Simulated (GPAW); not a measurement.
Input of a GPAW 26.7.0 run:

The input run.py:

```python
from ase.dft.bandgap import bandgap
from ase.io import read, write
from ase.units import GPa
from gpaw import GPAW, PW

atoms = read('LiO.xyz')

calc = GPAW(mode=PW(800),
            xc='PBE',
            kpts={'size': (10, 10, 12), 'gamma': True},
            occupations={'name': 'fermi-dirac', 'width': 0.05},
            nbands=11,
            convergence={'density': 1e-05, 'energy': 1e-05},
            maxiter=150,
            txt='gpaw.txt')
atoms.calc = calc
energy = atoms.get_potential_energy()
forces = atoms.get_forces()
stress = atoms.get_stress()
calc.write('gs.gpw')
write('result.traj', atoms)
print(f'Energy: {energy:.6f} eV')
print('Forces (eV/A):')
print(forces.round(4))
print('Stress (GPa):', (stress / GPa).round(3))
print('Fermi level:', round(calc.get_fermi_level(), 4), 'eV')
print(f'Gap: {bandgap(calc)[0]:.4f} eV, direct: {bandgap(calc, direct=True)[0]:.4f} eV')
```

Contents of LiO.xyz:

```xyz
2
Lattice="2.6716060000 0.0000000000 0.0000000000 0.0000000000 2.6716060000 0.0000000000 0.0000000000 0.0000000000 2.1318820000" Properties=species:S:1:pos:R:3 pbc="T T T"
O      1.3426850571      1.3010828084      1.0536464365
Li     0.0386314228      0.0437769359     -0.0383248427
```

Potentials or basis: GPAW PAW data sets (gpaw-data 1.2.1), pw.

Command:

```console
$ OMP_NUM_THREADS=1 python run.py
```

Problem. What does it give for the largest force?

Solution. 0.158 eV/Å.

Problem. What does it give for the band gap on the k mesh?

Solution. None (metal or under the smearing width).

Problem. Predict the pressure.

Solution. 0.4 GPa.

Stress tensor (GPa, compression positive):
```
 2.54  0.35 -0.07
 0.35  2.33 -0.16
-0.07 -0.16 -3.66
```

Caveat: an odd number of electrons without spin polarisation forces a metal; a magnetic or distorted state may lie lower.

Cost: the PBE single point behind this (2 atoms in its input) took 88 s of wall time on one thread of Arm Neoverse V1. The host was shared, so the time is rough.
